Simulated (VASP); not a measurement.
Runs of VASP 6.6.1 on KMgF3. The structure is cubic, space group Pm-3m (No. 221). The conventional cell has a = 3.986 Å, b = 3.986 Å, c = 3.986 Å, α = 90.00°, β = 90.00°, γ = 90.00°. K (site symmetry m-3m) is surrounded by 12 F at 2.82 Å. Mg (site symmetry m-3m) is surrounded by 6 F at 1.99 Å. Around F (site symmetry 4/mmm) lie 2 Mg at 1.99 Å. 

```tsv
task	cell	cutoff (eV)	target pressure	gap on the mesh (eV)	pressure (GPa)
relaxation of cell and atoms	relaxed	600	-	7.04	0.0
single point	Pm-3m, 9.82 Å³/atom	520	-	9.66	40.1
single point	Pm-3m, 13.33 Å³/atom	520	-	(a)	-0.4
relaxation of cell and atoms	relaxed to 40 GPa	600	40 GPa	9.67	40.0
```

Alike in all rows: level PBE; potentials or basis VASP PAW PBE potentials, release 64 (K_sv, Mg, F); no spin polarisation; k mesh 5 × 5 × 5; smearing fermi-dirac 0.1 eV.

**Question.** Estimate the missing entries.

**Answer.** (a) 6.99.

Caveats: an odd mesh through Γ misses points on the zone boundary, where band edges often lie; the pressure on the cell as given is tens of GPa (some runs); the cell is relaxed towards a set pressure, so the enthalpy falls and the energy may rise (some runs); the volume moved by over 15 % at a fixed basis, so the end points are rough (some runs).

Wall times with 5 atoms in the input: PBE single point (2 runs), 9.6 to 10 s each; PBE cell relaxation (2 runs), 19 to 38 s each. They ran on one MPI rank of Intel Xeon 6975P-C (Granite Rapids). Launch command: `mpirun -np 1 vasp_std > vasp.out`. Each time covers all that its run computed. The hosts were shared, so the times are rough.
